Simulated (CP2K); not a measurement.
# CuCl2 (P4/mmm) in CP2K: further runs, part 2 of 2

CP2K 2026.2.

### 3 Band structure, SCAN

Input file cucl2_bands.inp:

```
&GLOBAL
  PROJECT cucl2_bands
  RUN_TYPE ENERGY_FORCE
  PRINT_LEVEL LOW
&END GLOBAL
&FORCE_EVAL
  METHOD QS
  STRESS_TENSOR ANALYTICAL
  &DFT
    BASIS_SET_FILE_NAME BASIS_MOLOPT_UZH
    POTENTIAL_FILE_NAME POTENTIAL_UZH
    &MGRID
      CUTOFF 675
      REL_CUTOFF 60
      NGRIDS 4
    &END MGRID
    &QS
      METHOD GPW
      EPS_DEFAULT 1.0E-10
    &END QS
    &KPOINTS
      SCHEME MONKHORST-PACK 6 6 6
      GAMMA_CENTERED T
      SYMMETRY T
      SYMMETRY_BACKEND SPGLIB
    &END KPOINTS
    &SCF
      SCF_GUESS ATOMIC
      EPS_SCF 1.0E-6
      MAX_SCF 100
      ADDED_MOS 15
      CHOLESKY OFF
      EPS_EIGVAL 1.0E-7
      &DIAGONALIZATION ON
        ALGORITHM STANDARD
      &END DIAGONALIZATION
      &MIXING ON
        METHOD BROYDEN_MIXING
        ALPHA 0.4
        BETA 1.5
        NBUFFER 8
      &END MIXING
      &SMEAR ON
        METHOD FERMI_DIRAC
        ELECTRONIC_TEMPERATURE 580.23
      &END SMEAR
    &END SCF
    &XC
      &XC_FUNCTIONAL
        &MGGA_X_SCAN
        &END MGGA_X_SCAN
        &MGGA_C_SCAN
        &END MGGA_C_SCAN
      &END XC_FUNCTIONAL
    &END XC
    &PRINT
      &KPOINTS ON
      &END KPOINTS
      &MULLIKEN ON
      &END MULLIKEN
      &MO ON
        ENERGIES T
        OCCUPATION_NUMBERS T
        &EACH
          QS_SCF 0
        &END EACH
        ADD_LAST NUMERIC
      &END MO
      &BAND_STRUCTURE
        FILE_NAME bands.bs
        ADDED_MOS 6
        &KPOINT_SET
          UNITS B_VECTOR
          NPOINTS 10
          SPECIAL_POINT GAMMA 0.00000000 0.00000000 0.00000000
          SPECIAL_POINT X 0.00000000 0.50000000 0.00000000
          SPECIAL_POINT M 0.50000000 0.50000000 0.00000000
          SPECIAL_POINT GAMMA 0.00000000 0.00000000 0.00000000
          SPECIAL_POINT Z 0.00000000 0.00000000 0.50000000
          SPECIAL_POINT R 0.00000000 0.50000000 0.50000000
          SPECIAL_POINT A 0.50000000 0.50000000 0.50000000
          SPECIAL_POINT Z 0.00000000 0.00000000 0.50000000
        &END KPOINT_SET
        &KPOINT_SET
          UNITS B_VECTOR
          NPOINTS 10
          SPECIAL_POINT X 0.00000000 0.50000000 0.00000000
          SPECIAL_POINT R 0.00000000 0.50000000 0.50000000
        &END KPOINT_SET
        &KPOINT_SET
          UNITS B_VECTOR
          NPOINTS 10
          SPECIAL_POINT M 0.50000000 0.50000000 0.00000000
          SPECIAL_POINT A 0.50000000 0.50000000 0.50000000
        &END KPOINT_SET
      &END BAND_STRUCTURE
    &END PRINT
  &END DFT
  &SUBSYS
    &CELL
      A 4.5206480000 0.0000000000 0.0000000000
      B 0.0000000000 4.5206480000 0.0000000000
      C 0.0000000000 0.0000000000 4.3177120000
      PERIODIC XYZ
    &END CELL
    &COORD
      Cu  0.0000000000 0.0000000000 0.0000000000
      Cl  0.0000000000 2.2603240000 0.0000000000
      Cl  2.2603240000 0.0000000000 0.0000000000
    &END COORD
    &KIND Cu
      BASIS_SET TZVP-MOLOPT-SCAN-GTH-q11
      POTENTIAL GTH-SCAN-q11
    &END KIND
    &KIND Cl
      BASIS_SET TZVP-MOLOPT-SCAN-GTH-q7
      POTENTIAL GTH-SCAN-q7
    &END KIND
    &PRINT
      &ATOMIC_COORDINATES ON
      &END ATOMIC_COORDINATES
      &CELL ON
      &END CELL
    &END PRINT
  &END SUBSYS
  &PRINT
    &FORCES ON
    &END FORCES
    &STRESS_TENSOR ON
    &END STRESS_TENSOR
  &END PRINT
&END FORCE_EVAL
```

Potentials or basis: POTENTIAL_UZH Cu GTH-SCAN-q11, Cl GTH-SCAN-q7; TZVP-MOLOPT-SCAN-GTH basis.

The run is started by

```
OMP_NUM_THREADS=1 cp2k.psmp -i cucl2_bands.inp -o cucl2_bands.out
```

cucl2_bands.out:

```text

 CP2K| version string:                                       CP2K version 2026.2
 CP2K| Input file name                                           cucl2_bands.inp

 GLOBAL| Force Environment number                                              1
 GLOBAL| Basis set file name                                    BASIS_MOLOPT_UZH
 GLOBAL| Potential file name                                       POTENTIAL_UZH
 GLOBAL| MM Potential file name                                     MM_POTENTIAL
 GLOBAL| Coordinate file name                                      __STD_INPUT__
 GLOBAL| Method name                                                        CP2K
 GLOBAL| Project name                                                cucl2_bands
 GLOBAL| Run type                                                   ENERGY_FORCE
 GLOBAL| FFT library                                                       FFTW3
[... 8 lines left out ...]
 GLOBAL| CPU model name                                                  UNKNOWN

 CELL| Volume [angstrom^3]:                                            88.237878
 CELL| Vector a [angstrom]:       4.521     0.000     0.000   |a| =     4.520648
 CELL| Vector b [angstrom]:       0.000     4.521     0.000   |b| =     4.520648
 CELL| Vector c [angstrom]:       0.000     0.000     4.318   |c| =     4.317712
 CELL| Angle (b,c), alpha [degree]:                                    90.000000
 CELL| Angle (a,c), beta  [degree]:                                    90.000000
 CELL| Angle (a,b), gamma [degree]:                                    90.000000
 CELL| Numerically orthorhombic:                                             YES
 CELL| Periodicity                                                           XYZ

 CELL_REF| Volume [angstrom^3]:                                        88.237878
[... 685 lines left out ...]
 KPOINTS| Special point     1       GAMMA     0.000000     0.000000     0.000000
 KPOINTS| Special point     2           X     0.000000     0.500000     0.000000
 KPOINTS| Special point     3           M     0.500000     0.500000     0.000000
 KPOINTS| Special point     4       GAMMA     0.000000     0.000000     0.000000
 KPOINTS| Special point     5           Z     0.000000     0.000000     0.500000
 KPOINTS| Special point     6           R     0.000000     0.500000     0.500000
 KPOINTS| Special point     7           A     0.500000     0.500000     0.500000
 KPOINTS| Special point     8           Z     0.000000     0.000000     0.500000
 KPOINTS| Number of k-points in set    2                                      11
 KPOINTS| In units of b-vector [2pi/Bohr]
 KPOINTS| Special point     1           X     0.000000     0.500000     0.000000
 KPOINTS| Special point     2           R     0.000000     0.500000     0.500000
 KPOINTS| Number of k-points in set    3                                      11
 KPOINTS| In units of b-vector [2pi/Bohr]
 KPOINTS| Special point     1           M     0.500000     0.500000     0.000000
 KPOINTS| Special point     2           A     0.500000     0.500000     0.500000

 ENERGY| Total FORCE_EVAL ( QS ) energy [hartree]            -77.571076678456222

 FORCES| Atomic forces [hartree/bohr]
 FORCES|   Atom     x               y               z               |f|
 FORCES|      1 -1.54682834E-08 -1.54783017E-08 -2.38592513E-08   3.23745191E-08
 FORCES|      2 -3.32433093E-10  1.90370146E-10 -5.22598164E-10   6.47967125E-10
 FORCES|      3  1.87990294E-10 -3.24407448E-10 -4.94802690E-10   6.20814179E-10
 FORCES| Sum    -1.56127262E-08 -1.56123390E-08 -2.48766521E-08
 FORCES| Total atomic force                                       3.32618426E-08

 STRESS| Analytical stress tensor [bar]
 STRESS|                        x                   y                   z
 STRESS|      x       -1.04670518425E+04  -2.74753656186E-03  -3.60537541122E-03
 STRESS|      y       -2.74753656186E-03  -1.04670504991E+04  -3.61354013187E-03
 STRESS|      z       -3.60537541122E-03  -3.61354013187E-03  -2.66197151285E+03
 STRESS| 1/3 Trace                                            -7.86535795148E+03
 STRESS| Determinant                                          -2.91643363456E+11

 STRESS| Eigenvectors and eigenvalues of the analytical stress tensor [bar]
 STRESS|                        1                   2                   3
 STRESS| Eigenvalues  -1.04670539993E+04  -1.04670483423E+04  -2.66197151285E+03
 STRESS|      x           0.786602139501     -0.617460180200     -0.000000461927
 STRESS|      y           0.617460180200      0.786602139501     -0.000000462973
 STRESS|      z           0.000000649220      0.000000078954      1.000000000000
```

bands.bs:

```text
# Set 1: 8 special points, 71 k-points, 34 bands
#  Special point 1          0.00000000     0.00000000     0.00000000  GAMMA
#  Special point 2          0.00000000     0.50000000     0.00000000  X
#  Special point 3          0.50000000     0.50000000     0.00000000  M
#  Special point 4          0.00000000     0.00000000     0.00000000  GAMMA
#  Special point 5          0.00000000     0.00000000     0.50000000  Z
#  Special point 6          0.00000000     0.50000000     0.50000000  R
#  Special point 7          0.50000000     0.50000000     0.50000000  A
#  Special point 8          0.00000000     0.00000000     0.50000000  Z
#  Point 1      Spin 1:     0.00000000     0.00000000     0.00000000       0.01408451
#   Band    Energy [eV]     Occupation
       1   -16.65428977     2.00000000
       2   -15.48279562     2.00000000
       3    -5.37783739     2.00000000
       4    -5.37783727     2.00000000
       5    -4.82616002     2.00000000
       6    -3.83740123     2.00000000
[... 26 lines left out ...]
      33    23.08443067     0.00000000
      34    23.23587690     0.00000000
#  Point 2      Spin 1:     0.00000000     0.05000000     0.00000000       0.01408451
#   Band    Energy [eV]     Occupation
       1   -16.64639419     2.00000000
       2   -15.48853836     2.00000000
       3    -5.41790748     2.00000000
       4    -5.37417915     2.00000000
[... 1399 lines left out ...]
#   Band    Energy [eV]     Occupation
       1   -16.61504838     2.00000000
       2   -15.45781725     2.00000000
       3    -5.32299937     2.00000000
       4    -5.32299926     2.00000000
       5    -4.82328536     2.00000000
       6    -4.08628085     2.00000000
[... 23 lines left out ...]
      30    21.55502807     0.00000000
      31    21.55502814     0.00
```

Results:

| Quantity | Value |
| --- | --- |
| Free energy | -2110.8163 eV |
| Pressure | -0.8 GPa |
| Band gap on the k mesh | none (metal or under the smearing width) |
| Mulliken charges | Cu +0.41; Cl -0.20 e |

Stress tensor (GPa, compression positive):
```
-1.05  0.00  0.00
 0.00 -1.05  0.00
 0.00  0.00 -0.27
```

Levels at the corners of the path, in eV from the Fermi level:
```csv
point,band 10,band 11,band 12,band 13,band 14,band 15,band 16,band 17
Γ,-1.59,-1.15,-0.97,-0.97,2.60,8.09,10.23,10.52
X,-1.79,-1.18,-0.94,-0.73,5.93,8.43,8.60,9.41
M,-0.91,-0.91,-0.01,1.92,6.79,7.71,8.26,8.26
Γ,-1.59,-1.15,-0.97,-0.97,2.60,8.09,10.23,10.52
Z,-1.59,-1.48,-0.94,-0.94,3.40,6.75,9.75,10.15
R,-1.83,-1.25,-1.14,-0.62,5.54,7.31,9.07,10.75
A,-1.20,-1.20,0.01,1.93,4.13,9.07,9.07,10.04
Z,-1.59,-1.48,-0.94,-0.94,3.40,6.75,9.75,10.15
X,-1.79,-1.18,-0.94,-0.73,5.93,8.43,8.60,9.41
R,-1.83,-1.25,-1.14,-0.62,5.54,7.31,9.07,10.75
M,-0.91,-0.91,-0.01,1.92,6.79,7.71,8.26,8.26
A,-1.20,-1.20,0.01,1.93,4.13,9.07,9.07,10.04
```

Caveat: Mulliken charges move with the basis; the basis of atomic orbitals isn't converged, which shifts pressures, moduli and gaps; an odd number of electrons without spin polarisation forces a metal; a magnetic or distorted state may lie lower; the run has no spin polarisation; semilocal functionals often make such compounds metallic where correlation or magnetic order opens a gap, which also shifts bond lengths. With open d or f shells a metallic result of SCAN can be an artefact of self-interaction; +U or a hybrid may open a gap.

### 4 Band structure, TASK

Changes to cucl2_bands.inp since step 3:

```diff
@@ -14,3 +14,3 @@
       REL_CUTOFF 60
-      NGRIDS 4
+      NGRIDS 5
     &END MGRID
@@ -44,3 +44,3 @@
         METHOD FERMI_DIRAC
-        ELECTRONIC_TEMPERATURE 580.23
+        ELECTRONIC_TEMPERATURE [K] 580.226
       &END SMEAR
@@ -49,6 +49,6 @@
       &XC_FUNCTIONAL
-        &MGGA_X_SCAN
-        &END MGGA_X_SCAN
-        &MGGA_C_SCAN
-        &END MGGA_C_SCAN
+        &MGGA_X_TASK
+        &END MGGA_X_TASK
+        &LDA_C_PW
+        &END LDA_C_PW
       &END XC_FUNCTIONAL
@@ -68,2 +68,7 @@
       &END MO
+      &LOWDIN ON
+      &END LOWDIN
+      &HIRSHFELD ON
+        SHAPE_FUNCTION DENSITY
+      &END HIRSHFELD
       &BAND_STRUCTURE
@@ -73,3 +78,3 @@
           UNITS B_VECTOR
-          NPOINTS 10
+          NPOINTS 8
           SPECIAL_POINT GAMMA 0.00000000 0.00000000 0.00000000
@@ -85,3 +90,3 @@
           UNITS B_VECTOR
-          NPOINTS 10
+          NPOINTS 8
           SPECIAL_POINT X 0.00000000 0.50000000 0.00000000
@@ -91,3 +96,3 @@
           UNITS B_VECTOR
-          NPOINTS 10
+          NPOINTS 8
           SPECIAL_POINT M 0.50000000 0.50000000 0.00000000
@@ -106,5 +111,6 @@
     &COORD
+      SCALED
       Cu  0.0000000000 0.0000000000 0.0000000000
-      Cl  0.0000000000 2.2603240000 0.0000000000
-      Cl  2.2603240000 0.0000000000 0.0000000000
+      Cl  0.0000000000 0.5000000000 0.0000000000
+      Cl  0.5000000000 0.0000000000 0.0000000000
     &END COORD
@@ -123,2 +129,4 @@
       &END CELL
+      &SYMMETRY ON
+      &END SYMMETRY
     &END PRINT
```

The run is started by

```
OMP_NUM_THREADS=1 cp2k.psmp -i cucl2_bands.inp -o cucl2_bands.out
```

Hardware: 1 thread of Arm Neoverse V2, shared host.

Results (log left out):

* Free energy: -2095.7145 eV
* Pressure: 1.7 GPa
* Band gap on the k mesh: none (metal or under the smearing width)
* Mulliken charges: Cu +0.75; Cl -0.37 e
* Hirshfeld charges: Cu +0.35; Cl -0.18 e

Levels at the corners of the path, in eV from the Fermi level:
```
point  band 11  band 12  band 13  band 14  band 15  band 16
    Γ    -1.43    -1.43    -1.40     2.42     9.52    10.87
    X    -1.69    -1.42    -0.67     6.46     8.60    10.25
    M    -1.40    -0.43     2.07     6.85     8.69     8.95
    Γ    -1.43    -1.43    -1.40     2.42     9.52    10.87
    Z    -1.40    -1.40    -1.40     2.84     8.12    11.41
    R    -1.67    -1.66    -0.60     6.49     7.14    10.78
    A    -1.64    -0.41     2.07     4.88     9.21     9.21
    Z    -1.40    -1.40    -1.40     2.84     8.12    11.41
    X    -1.69    -1.42    -0.67     6.46     8.60    10.25
    R    -1.67    -1.66    -0.60     6.49     7.14    10.78
    M    -1.40    -0.43     2.07     6.85     8.69     8.95
    A    -1.64    -0.41     2.07     4.88     9.21     9.21
```

Caveat: Mulliken charges move with the basis; the potentials were made for another functional, which shifts forces and pressure; the basis of atomic orbitals isn't converged, which shifts pressures, moduli and gaps; an odd number of electrons without spin polarisation forces a metal; a magnetic or distorted state may lie lower; the run has no spin polarisation; semilocal functionals often make such compounds metallic where correlation or magnetic order opens a gap, which also shifts bond lengths.

### 5 Summary

```tsv
level	EPS_DEFAULT	NGRIDS	points a segment of the path (NPOINTS)	bands added on the path	gap on the mesh (eV)	pressure (GPa)
r2SCAN	1.0E-9	4	8	2	none	-0.7
SCAN	1.0E-10	4	10	6	none	-0.8
TASK	1.0E-10	5	8	6	none	1.7
```

Alike in all rows: task band structure; potentials or basis POTENTIAL_UZH Cu GTH-SCAN-q11, Cl GTH-SCAN-q7; TZVP-MOLOPT-SCAN-GTH basis; no spin polarisation; cell as given; k mesh 6 × 6 × 6; smearing fermi-dirac 0.05 eV.

Caveats: the basis of atomic orbitals isn't converged, which shifts pressures, moduli and gaps; an odd number of electrons without spin polarisation forces a metal; a magnetic or distorted state may lie lower; the run has no spin polarisation; semilocal functionals often make such compounds metallic where correlation or magnetic order opens a gap, which also shifts bond lengths; the potentials were made for another functional, which shifts forces and pressure (some runs).

Absolute energies hang on the potentials; compare differences alone.
